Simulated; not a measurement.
# MoSe2 (P6_3/mmc) in the unnamed code: notebook

Runs on MoSe2. Level: PBE. Tasks: single point, equation of state.

Everything below comes from runs of the unnamed code. Logs are shortened: lines on timing, memory, paths and dates and some standing lists are left out, and cuts for length are marked.

## Step 1: The structure

It takes space group P6_3/mmc (No. 194, hexagonal). The conventional cell has a = 3.288 Å, b = 3.288 Å, c = 12.900 Å, α = 90.00°, β = 90.00°, γ = 120.00°. Mo (site symmetry -6m2) has 6 Se at 2.49 Å as nearest neighbours. Se (site symmetry 3m) is surrounded by 3 Mo at 2.49 Å.

## Step 2: Single point, PBE, 18.92 Å³/atom (volume scaled by 0.94)

File input.yaml:

```yaml
crystal:
  lattice:
    - [3.2208791255, 0.0, 0.0]
    - [-1.6104395627, 2.7893631451, 0.0]
    - [0.0, 0.0, 12.6366608024]
  atoms:
    - { symbol: Mo, position: [0.6666666667, 0.3333333333, 0.75] }
    - { symbol: Mo, position: [0.3333333333, 0.6666666667, 0.25] }
    - { symbol: Se, position: [0.6666666667, 0.3333333333, 0.375] }
    - { symbol: Se, position: [0.3333333333, 0.6666666667, 0.875] }
    - { symbol: Se, position: [0.6666666667, 0.3333333333, 0.125] }
    - { symbol: Se, position: [0.3333333333, 0.6666666667, 0.625] }
hamiltonian:
  xc: pbe
  pseudopotentials: { kind: paw, source: jth }
kpoints:
  mp_grid: { grid: [9, 9, 2] }
scf:
  occupations: { method: fermi_dirac, width: 0.05 }
output:
  forces: true
  stress: true
  eigenvalues: true
```

Potentials or basis: JTH PAW.

Started as:

```sh
> dft run input.yaml --threads 2 --pin off --max-ram 5120MiB --backend cpu --events-out ev --progress --plain --runs-dir out
```

Standard output:

```text
Warning: the checks of this Mo dataset prove no rule for summing its radial tables, as where they were carried onto another mesh than they were made on, and Gregory's rule is taken, under which a leading mesh point left out moves its sums only by what lay on the interval it spanned. That does not make them correct, and they differ from Quantum ESPRESSO's on this file; a re-export a fraction of a mesh step off can move them. hamiltonian.pseudopotentials.radial_quadrature: simpson_from_first_knot sums it by `pw.x`'s rule; on a PAW file no value gives `pw.x`'s numbers. What more to know: hamiltonian.pseudopotentials.radial_quadrature, in the input reference
Warning: the checks of this Se dataset prove no rule for summing its radial tables, as where they were carried onto another mesh than they were made on, and Gregory's rule is taken, under which a leading mesh point left out moves its sums only by what lay on the interval it spanned. That does not make them correct, and they differ from Quantum ESPRESSO's on this file; a re-export a fraction of a mesh step off can move them. hamiltonian.pseudopotentials.radial_quadrature: simpson_from_first_knot sums it by `pw.x`'s rule; on a PAW file no value gives `pw.x`'s numbers. What more to know: hamiltonian.pseudopotentials.radial_quadrature, in the input reference
Warning: RAYON_NUM_THREADS=2 ignored (pool sized by the plan → 2); use --threads N
Engine: dft, x86_64-unknown-linux-gnu
Pseudopotentials: kind: paw
Pseudopotential: Mo, paw, valence charge 14, recommended cutoff 1800 eV (normal), Mo.paw
Pseudopotential: Se, paw, valence charge 6, recommended cutoff 270 eV (normal), Se.paw
Functional definition: PBE
  parameter kappa = 0.804
  parameter beta = 0.06672455060314922
  exchange = pbe_x(kappa = kappa, mu = beta*pi^2/3)
  correlation = pbe_c(beta = beta)
Crystal: 6 atoms, lattice volume = 113.530 Å³
Basis set: ecut = 1800 eV, 19719 PW (Γ), exchange–correlation on 120×120×432 points (8 copies of the dense FFT grid, shifted against one another)
Bands: 32, of which v1, the nominal top of the filled ones, is band 26 counted from 1 (25 counted from 0)
Symmetry: 24 space group operations
Space group: P63/mmc (ITA 194), of the structure as read, at distance tolerance 4.8e-5 Å
k-points: 24 of 162
Non-local potential: Mo, projectors of the file, l = 0: 2, l = 1: 2, l = 2: 2
Non-local potential: Se, projectors of the file, l = 0: 2, l = 1: 2
PAW form: soft (Blöchl's): semilocal exchange-correlation on the pseudo side does not see the compensation charge
PAW one-centre angular grid: Mo, 590 points (default); XC on 64 Gauss nodes
PAW one-centre angular grid: Se, 110 points (default); XC on 96 Gauss nodes
Initial density: superposition of atomic densities (chi_scale 0.1, normalization cell, long waves kept (reshape's long-wave potential 0.06 eV rms))
Initial wavefunctions: pseudopotential atomic-orbital guess
Functional: x = pbe(κ = 0.804, μ = 0.2195149727645171), c = pbe(β = 0.06672455060314922)
SCF iter   1: F=—  HF=-20210.412243 eV  |F-HF|=—  |Δ(HF+E_count)|=         —  Δρ=4.66e-2  dr2=4.11e0  ethr=3.10e-3  ⟨swp⟩=9.5  Hψ=4688  notcnv=0
preconditioner: auto → Resta (q_TF=auto, 2.395 Å⁻¹)  ε∞=7.6  [insulator: Δε(μ)=0.523 eV  Ē_g=8.147 eV  σ=0.050 eV  W_gap=0.98  n_scr=26 (ndim 8)  ℏωp=20.9 eV  f_vac=0.000  D(μ)=0.01/eV (n_scr^D=0)  ε∞_Penn≈7.6]
SCF iter   2: F=—  HF=-20209.565350 eV  |F-HF|=—  |Δ(HF+E_count)|=   8.47e-1  Δρ=2.64e-2  dr2=1.36e0  ethr=3.10e-3  ⟨swp⟩=2.6  Hψ=1403  notcnv=0  defer=8
SCF iter   3: F=—  HF=-20209.169569 eV  |F-HF|=—  |Δ(HF+E_count)|=   3.96e-1  Δρ=4.09e-3  dr2=2.27e-2  ethr=2.61e-3  ⟨swp⟩=2.3  Hψ=1257  notcnv=0  defer=8
SCF iter   4: F=—  HF=-20209.172371 eV  |F-HF|=—  |Δ(HF+E_count)|=   2.80e-3  Δρ=1.29e-3  dr2=2.64e-3  ethr=4.37e-5  ⟨swp⟩=2.1  Hψ=1452  notcnv=0  defer=9
SCF iter   5: F=—  HF=-20209.172752 eV  |F-HF|=—  |Δ(HF+E_count)|=   3.82e-4  Δρ=4.15e-4  dr2=2.70e-4  ethr=5.07e-6  ⟨swp⟩=2.8  Hψ=1347  notcnv=0  defer=9
SCF iter   6: F=—  HF=-20209.172893 eV  |F-HF|=—  |Δ(HF+E_count)|=   1.41e-4  Δρ=1.04e-4  dr2=1.34e-5  ethr=5.19e-7  ⟨swp⟩=2.0  Hψ=1092  notcnv=0  defer=9
SCF iter   7: F=—  HF=-20209.172894 eV  |F-HF|=—  |Δ(HF+E_count)|=   1.08e-6  Δρ=2.06e-5  dr2=4.78e-7  ethr=2.58e-8  ⟨swp⟩=2.1  Hψ=1196  notcnv=0  defer=9
SCF iter   8: F=-20209.172896 eV  HF=-20209.172896 eV  |F-HF|=2.00e-8  |Δ(HF+E_count)|=   1.51e-6  Δρ=3.07e-6  dr2=1.04e-8  ethr=1.92e-10  ⟨swp⟩=8.7  Hψ=3875  notcnv=0
SCF 1 converged in 8 iterations: F = -20209.172896 eV  dr2 = 1.04e-8
SCF converged after 8 iterations
Free energy (F): -20209.172896 eV
Harris-Foulkes:  -20209.172896 eV  (|F-HF|=2.00e-8)
Internal energy: -20209.172888 eV  (E = F + TS)
E sigma→0 (E₀):  -20209.172892 eV
Entropy (-TS):   -0.000008 eV (-0.001 meV/atom)
Fermi energy:    12.082249 eV
--- Per-component energies (eV) ---
  E_band       = -273.858122
  E_kinetic    = 915.865851
  E_local      = -4095.772157  (includes V_loc(G=0)·N_el)
  E_nonlocal   = 898.166399
  E_hartree    = 1609.988808
  E_xc         = -905.809035
  E_vxc        = -675.238632  (∫ρ·V_xc dr)
  E_paw        = -15479.726021  (= ΣΔE_a)
  E_vpaw       = -536.854551  (= ΣTr[D̂ρ^β])
  E_aug_tail   = 0.000039  (compensation charges beyond the density's cutoff)
  E_ewald      = -3151.886772
  E_smearing   = -0.000008  (= −TS)
  E_closure    = 0.000000  (closes the sum)
  Σ components = -20209.172896   (vs F -20209.172896, Δ=0.00e0)
--- Forces (eV/Å), atoms counted from 1 ---
  atom   1  Mo    -0.00000000     0.00000000     0.00000000
  atom   2  Mo     0.00000000    -0.00000000     0.00000000
  atom   3  Se    -0.00000000     0.00000000     2.33645807
  atom   4  Se     0.00000000    -0.00000000     2.33645807
  atom   5  Se    -0.00000000     0.00000000    -2.33645807
  atom   6  Se     0.00000000    -0.00000000    -2.33645807
  max |Σ_I F_I| component: 5.55e-17 eV/Å
--- Stress (GPa, compression-positive) ---
       16.592333      -0.000000       0.000000
        0.000000      16.592333       0.000000
        0.000000       0.000000      24.049058
  P = ⅓ Tr σ = 19.0779 GPa (190.779 kbar)
--- Band table (eV; the first three rows and the last of 24) ---
  k-point 0: bands = ["-49.6259", "-49.6259", "-23.8641", "-23.8641", "-23.6262", "-23.6262", "-23.6262", "-23.6262", "-3.8678", "-3.6077", "-2.6195", "-2.1865", "4.5551", "5.6558", "8.1090", "8.4846", "8.4846", "8.4966", "8.4966", "9.6606", "9.6606", "9.7024", "9.7024", "10.4022", "10.7810", "11.7100", "14.2373", "14.2373", "14.2867", "14.2867", "14.5918", "14.5918"]
  k-point 1: bands = ["-49.6259", "-49.6259", "-23.8641", "-23.8641", "-23.6262", "-23.6262", "-23.6262", "-23.6262", "-3.7563", "-3.7563", "-2.3871", "-2.3871", "5.0163", "5.0163", "8.4905", "8.4905", "8.4905", "8.4905", "9.1054", "9.1054", "9.6815", "9.6815", "9.6815", "9.6815", "11.4809", "11.4809", "14.2540", "14.2540", "14.2540", "14.2540", "14.7021", "14.7021"]
  k-point 2: bands = ["-49.6219", "-49.6219", "-23.8549", "-23.8548", "-23.6690", "-23.6690", "-23.6358", "-23.6358", "-3.6751", "-3.4176", "-2.5189", "-2.1067", "4.7706", "5.8624", "7.7928", "8.0522", "8.0811", "8.6757", "8.6972", "8.9937", "9.3606", "9.4115", "9.7981", "10.4247", "10.9966", "11.3696", "13.8616", "13.9541", "13.9616", "14.2235", "14.2685", "14.5043"]
  k-point 23: bands = ["-49.5873", "-49.5873", "-23.8990", "-23.8990", "-23.8474", "-23.8474", "-23.7748", "-23.7748", "-1.3890", "-1.3890", "-1.2792", "-1.2792", "5.3958", "5.3958", "6.1014", "6.1014", "6.6599", "6.6599", "7.1742", "7.1742", "8.1569", "8.1569", "8.9323", "8.9323", "10.9887", "10.9887", "12.6034", "12.6034", "13.8954", "13.8954", "14.6163", "14.6163"]
```

Run time: 67 s. Hardware: 2 threads of Intel Xeon at 2.50GHz (Skylake/Cascade Lake), shared host; peak memory 1.5 GiB.

What came out:

| Property | Result |
| --- | --- |
| Free energy | -20209.1729 eV |
| Pressure | 19.1 GPa |
| Largest force | 2.336 eV/Å |
| Band gap on the k mesh | 0.89 eV, indirect (least direct gap 1.49 eV) |

Caveat: odd divisions of the mesh miss points on the zone boundary, where band edges often lie, so the gap on the mesh can be too wide; the cell's inner coordinates are idealised or old, which leaves forces on the atoms; this functional lacks dispersion, which binds the layers, so the pressure and a relaxed spacing across them are unreliable.

## Step 3: Single point, PBE, 19.32 Å³/atom (volume scaled by 0.96)

input.yaml, as its differences from that of step 2:

```diff
@@ -2,5 +2,5 @@
   lattice:
-    - [3.2208791255, 0.0, 0.0]
-    - [-1.6104395627, 2.7893631451, 0.0]
-    - [0.0, 0.0, 12.6366608024]
+    - [3.2435621202, 0.0, 0.0]
+    - [-1.6217810601, 2.8090071948, 0.0]
+    - [0.0, 0.0, 12.7256543035]
   atoms:
@@ -23 +23,5 @@
   eigenvalues: true
+  write_density: true
+  write_potential: true
+  elf: true
+  volumetric_format: npy
```

Potentials or basis: JTH PAW.

Started as:

```sh
> dft run input.yaml --threads 2 --pin off --max-ram 5120MiB --backend cpu --events-out ev --progress --plain --runs-dir out
```

It took 80 s on 2 threads of Intel Xeon at 2.50GHz (Skylake/Cascade Lake), shared host; peak memory 1.5 GiB.

It converged, with:

```
Free energy            : -20209.4302 eV
Pressure               : 15.1 GPa
Largest force          : 1.906 eV/Å
Band gap on the k mesh : 0.89 eV, indirect (least direct gap 1.45 eV)
```

Caveat: odd divisions of the mesh miss points on the zone boundary, where band edges often lie, so the gap on the mesh can be too wide; the cell's inner coordinates are idealised or old, which leaves forces on the atoms; this functional lacks dispersion, which binds the layers, so the pressure and a relaxed spacing across them are unreliable.

## Step 4: Single point, PBE, 19.73 Å³/atom (volume scaled by 0.98)

input.yaml, as its differences from that of step 3:

```diff
@@ -2,5 +2,5 @@
   lattice:
-    - [3.2435621202, 0.0, 0.0]
-    - [-1.6217810601, 2.8090071948, 0.0]
-    - [0.0, 0.0, 12.7256543035]
+    - [3.265932221, 0.0, 0.0]
+    - [-1.6329661105, 2.8283802704, 0.0]
+    - [0.0, 0.0, 12.8134202101]
   atoms:
```

Started as:

```sh
> dft run input.yaml --threads 2 --pin off --max-ram 5120MiB --backend cpu --events-out ev --progress --plain --runs-dir out
```

It took 60 s on 2 threads of Intel Xeon at 2.50GHz (Skylake/Cascade Lake), shared host; peak memory 1.6 GiB.

Results (log left out):

* Free energy: -20209.6308 eV
* Pressure: 11.6 GPa
* Largest force: 1.508 eV/Å
* Band gap on the k mesh: 0.89 eV, indirect (least direct gap 1.41 eV)

Caveat: odd divisions of the mesh miss points on the zone boundary, where band edges often lie, so the gap on the mesh can be too wide; the cell's inner coordinates are idealised or old, which leaves forces on the atoms; this functional lacks dispersion, which binds the layers, so the pressure and a relaxed spacing across them are unreliable.

## Step 5: Single point, PBE, 20.13 Å³/atom

input.yaml, as its differences from that of step 4:

```diff
@@ -2,5 +2,5 @@
   lattice:
-    - [3.265932221, 0.0, 0.0]
-    - [-1.6329661105, 2.8283802704, 0.0]
-    - [0.0, 0.0, 12.8134202101]
+    - [3.288, 0.0, 0.0]
+    - [-1.644, 2.8474915276, 0.0]
+    - [0.0, 0.0, 12.9]
   atoms:
@@ -23,5 +23 @@
   eigenvalues: true
-  write_density: true
-  write_potential: true
-  elf: true
-  volumetric_format: npy
```

Started as:

```sh
> dft run input.yaml --threads 2 --pin off --max-ram 5120MiB --backend cpu --events-out ev --progress --plain --runs-dir out
```

Run time: 57 s. Hardware: 2 threads of Intel Xeon at 2.50GHz (Skylake/Cascade Lake), shared host; peak memory 1.6 GiB.

Results (log left out):

```yaml
Free_energy: -20209.7803 eV
Pressure: 8.3 GPa
Largest_force: 1.140 eV/Å
Band_gap_on_the_k_mesh: 0.89 eV, indirect (least direct gap 1.38 eV)
```

Caveat: odd divisions of the mesh miss points on the zone boundary, where band edges often lie, so the gap on the mesh can be too wide; the cell's inner coordinates are idealised or old, which leaves forces on the atoms; this functional lacks dispersion, which binds the layers, so the pressure and a relaxed spacing across them are unreliable.

## Step 6: Single point, PBE, 20.53 Å³/atom (volume scaled by 1.02)

input.yaml, as its differences from that of step 5:

```diff
@@ -2,5 +2,5 @@
   lattice:
-    - [3.288, 0.0, 0.0]
-    - [-1.644, 2.8474915276, 0.0]
-    - [0.0, 0.0, 12.9]
+    - [3.309775469, 0.0, 0.0]
+    - [-1.6548877345, 2.866349637, 0.0]
+    - [0.0, 0.0, 12.9854329533]
   atoms:
@@ -23 +23,5 @@
   eigenvalues: true
+  write_density: true
+  write_potential: true
+  elf: true
+  volumetric_format: npy
```

Potentials or basis: JTH PAW.

Started as:

```sh
> dft run input.yaml --threads 2 --pin off --max-ram 5120MiB --backend cpu --events-out ev --progress --plain --runs-dir out
```

Run time: 80 s. Hardware: 2 threads of Intel Xeon at 2.50GHz (Skylake/Cascade Lake), shared host; peak memory 1.6 GiB.

It converged, with:

| Quantity | Value |
| --- | --- |
| Free energy | -20209.8839 eV |
| Pressure | 5.4 GPa |
| Largest force | 0.798 eV/Å |
| Band gap on the k mesh | 0.89 eV, indirect (least direct gap 1.34 eV) |

Caveat: odd divisions of the mesh miss points on the zone boundary, where band edges often lie, so the gap on the mesh can be too wide; the cell's inner coordinates are idealised or old, which leaves forces on the atoms; this functional lacks dispersion, which binds the layers, so the pressure and a relaxed spacing across them are unreliable.

## Step 7: Single point, PBE, 20.93 Å³/atom (volume scaled by 1.04)

input.yaml, as its differences from that of step 6:

```diff
@@ -2,5 +2,5 @@
   lattice:
-    - [3.309775469, 0.0, 0.0]
-    - [-1.6548877345, 2.866349637, 0.0]
-    - [0.0, 0.0, 12.9854329533]
+    - [3.3312681198, 0.0, 0.0]
+    - [-1.6656340599, 2.8849628185, 0.0]
+    - [0.0, 0.0, 13.0697563093]
   atoms:
@@ -23,5 +23 @@
   eigenvalues: true
-  write_density: true
-  write_potential: true
-  elf: true
-  volumetric_format: npy
```

Started as:

```sh
> dft run input.yaml --threads 2 --pin off --max-ram 5120MiB --backend cpu --events-out ev --progress --plain --runs-dir out
```

It took 70 s on 2 threads of Intel Xeon at 2.50GHz (Skylake/Cascade Lake), shared host; peak memory 1.6 GiB.

The run converged. Its results:

```yaml
Free_energy: -20209.9460 eV
Pressure: 2.8 GPa
Largest_force: 0.481 eV/Å
Band_gap_on_the_k_mesh: 0.88 eV, indirect (least direct gap 1.31 eV)
```

Caveat: odd divisions of the mesh miss points on the zone boundary, where band edges often lie, so the gap on the mesh can be too wide; the cell's inner coordinates are idealised or old, which leaves forces on the atoms; this functional lacks dispersion, which binds the layers, so the pressure and a relaxed spacing across them are unreliable.

## Step 8: Single point, PBE, 21.34 Å³/atom (volume scaled by 1.06)

input.yaml, as its differences from that of step 7:

```diff
@@ -2,5 +2,5 @@
   lattice:
-    - [3.3312681198, 0.0, 0.0]
-    - [-1.6656340599, 2.8849628185, 0.0]
-    - [0.0, 0.0, 13.0697563093]
+    - [3.3524869601, 0.0, 0.0]
+    - [-1.6762434801, 2.9033388733, 0.0]
+    - [0.0, 0.0, 13.1530054092]
   atoms:
```

Started as:

```sh
> dft run input.yaml --threads 2 --pin off --max-ram 5120MiB --backend cpu --events-out ev --progress --plain --runs-dir out
```

Run time: 64 s. Hardware: 2 threads of Intel Xeon at 2.50GHz (Skylake/Cascade Lake), shared host; peak memory 1.6 GiB.

It converged, with:

- Free energy: -20209.9707 eV
- Pressure: 0.5 GPa
- Largest force: 0.188 eV/Å
- Band gap on the k mesh: 0.88 eV, indirect (least direct gap 1.27 eV)

Caveat: odd divisions of the mesh miss points on the zone boundary, where band edges often lie, so the gap on the mesh can be too wide; the cell's inner coordinates are idealised or old, which leaves forces on the atoms; this functional lacks dispersion, which binds the layers, so the pressure and a relaxed spacing across them are unreliable.

## Step 9: Equation of state, PBE

Potentials or basis: JTH PAW.

This step only gathers the single runs of the series.

What came out:

- Equilibrium volume: 21.42 Å³/atom (rough: see the caveat)
- Bulk modulus at fixed shape and positions: 116 GPa (rough)

Energy against volume, from the lowest point:
```tsv
volume (Å³/atom)	energy (meV/atom)
18.922	132.97
19.324	90.09
19.727	56.66
20.129	31.73
20.532	14.47
20.935	4.12
21.337	0.00
```

Caveat: the minimum lies near or beyond the end of the volumes run; the cell was scaled at fixed shape and fractional positions, which overstates the stiffness of a crystal with free parameters, most of all of layers and chains; the cell's inner coordinates are idealised or old, which leaves forces on the atoms; this functional lacks dispersion, which binds the layers, so the pressure and a relaxed spacing across them are unreliable.
